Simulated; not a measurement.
# YbMn2Sb2 (P-3m1): other levels of theory at one geometry

One table from this session's results is given with a row withheld; the runs are named, their logs left out.

Method: DFT at several levels, plane waves, PAW.

2 further runs of the same task are left out: 1 that didn't finish, 1 set aside as unsound or not needed. Runs told in other sessions of the task aren't counted.

### The system as given

Symmetry: P-3m1, No. 164, trigonal system. The conventional cell has a = 4.455 Å, b = 4.455 Å, c = 7.413 Å, α = 90.00°, β = 90.00°, γ = 120.00°. Around Yb (site symmetry -3m) lie 6 Sb at 3.20 Å. Around Mn (site symmetry 3m) lie 4 Sb at 2.65 to 2.75 Å. Around Sb (site symmetry 3m) lie 4 Mn at 2.65 to 2.75 Å and 3 Yb at 3.20 Å.

Structure file:

```xyz
5
Lattice="4.4555 0.0000 0.0000 -2.2277 3.8585 0.0000 0.0000 0.0000 7.4134" Properties=species:S:1:pos:R:3 pbc="T T T"
Yb    0.0000    0.0000    0.0000
Mn    0.0000    2.5724    4.5511
Mn    2.2277    1.2862    2.8624
Sb    0.0000    2.5724    1.9013
Sb    2.2277    1.2862    5.5122
```

This cell comes from an earlier session at PBE+U (U_eff = 6 eV on Yb 4f): 25.490 Å³/atom at 0.02 GPa, on a 6×6×4 mesh, metallic, spin moments in the atoms' spheres Mn -3.80, 3.80 μB. The large moments point both ways and cancel.

Levels to run: PBE+U with U = 3 eV on Yb 4f; PBE+U with U = 5 eV on Yb 4f; PBE+U+SOC with U = 6 eV on Yb 4f, moments along [001]; HSE06; PBE+U+SOC with U = 6 eV on Yb 4f, moments along [111]. Hardware: 4 threads of AMD EPYC 9R45 (Zen 5), shared host.

Set-up of the first run:

Input file input.yaml:

```yaml
crystal:
  lattice:
    - [4.4554547571, 0.0, 0.0]
    - [-2.2277273786, 3.858537005, 0.0]
    - [0.0, 0.0, 7.4134474406]
  atoms:
    - { symbol: Yb, position: [0.0, 0.0, -5.59e-08] }
    - { symbol: Mn, position: [0.3333333333, 0.6666666667, 0.6138919379], spin: -4.17 }
    - { symbol: Mn, position: [0.6666666667, 0.3333333333, 0.3861080639], spin: 4.17 }
    - { symbol: Sb, position: [0.3333333333, 0.6666666667, 0.2564654153] }
    - { symbol: Sb, position: [0.6666666667, 0.3333333333, 0.7435346389] }
basis:
  ecutwfc: 420
  ecutrho_ratio: 4
kpoints:
  mp_grid: { grid: [6, 6, 4] }
hamiltonian:
  xc: pbe
  hubbard: { sites: [{ species: Yb, l: f, u_eff: 3.0 }] }
scf:
  occupations: { method: gaussian, width: 0.05 }
  lower_state_search: "off"
output:
  forces: true
  stress: true
  eigenvalues: true
  populations: true
  hubbard: { sites: [{ species: Yb, l: f }] }
  dos: { projected: true, de: 0.02 }
magnetization:
  spin_polarized: true
checkpoint:
  read: start.run
  write: ck
  compress: false
  write_wavefunctions: false
  write_every: 100000
```

start.run holds the state of a PBE+U run on this cell.

Launch:

```console
$ dft run input.yaml --threads 4 --pin off --max-ram 7168MiB --backend cpu --events-out ev --progress --plain --runs-dir out
```

Among the steps run: PBE+U with U = 3 eV on Yb 4f; PBE+U with U = 5 eV on Yb 4f; Seeding on a coarse mesh: PBE+U+SOC with U = 6 eV on Yb 4f, moments along [001]; PBE+U+SOC with U = 6 eV on Yb 4f, moments along [001]; HSE06; Seeding on a coarse mesh: PBE+U+SOC with U = 6 eV on Yb 4f, moments along [111]; PBE+U+SOC with U = 6 eV on Yb 4f, moments along [111].

One of the session's tables, all rows but one given; the rest of the session is left out.

```
                                                level  pressure (GPa)  largest spin moment (μB)
                         PBE+U with U = 6 eV on Yb 4f             0.0                      3.80
                         PBE+U with U = 3 eV on Yb 4f            -0.3                      3.79
                         PBE+U with U = 5 eV on Yb 4f            -0.1                      3.79
PBE+U+SOC with U = 6 eV on Yb 4f, moments along [001]            -0.1                      3.79
PBE+U+SOC with U = 6 eV on Yb 4f, moments along [111]            -0.1                      3.79
                                                HSE06               ?                         ?
```

**Question.** Estimate the row for HSE06.

As computed: pressure (GPa): 3.9; largest spin moment (μB): 4.32. In the column «pressure (GPa)» it is the highest.

Limits of these values: Runs that start from the base's state can stay on it, so another U may have a lower state that wasn't reached. Warnings in the runs' records: filled band counts differ across k points, stress scf threshold loose, stability check not made, stress exchange threshold loose.

Timing: 8 timed runs behind this (inputs of 5 atoms) took 3.8 s to 3 min of wall time each (median 23 s), on 4 threads of AMD EPYC 9R45 (Zen 5). Among them: PBE+U single point (2 runs), 3.8 to 5.5 s each; PBE+U single point with spin-orbit coupling (4 runs), 9.6 to 68 s each; HSE06 single point, 3 min. This isn't a like-for-like benchmark. The machines were shared, and the program was a development build.
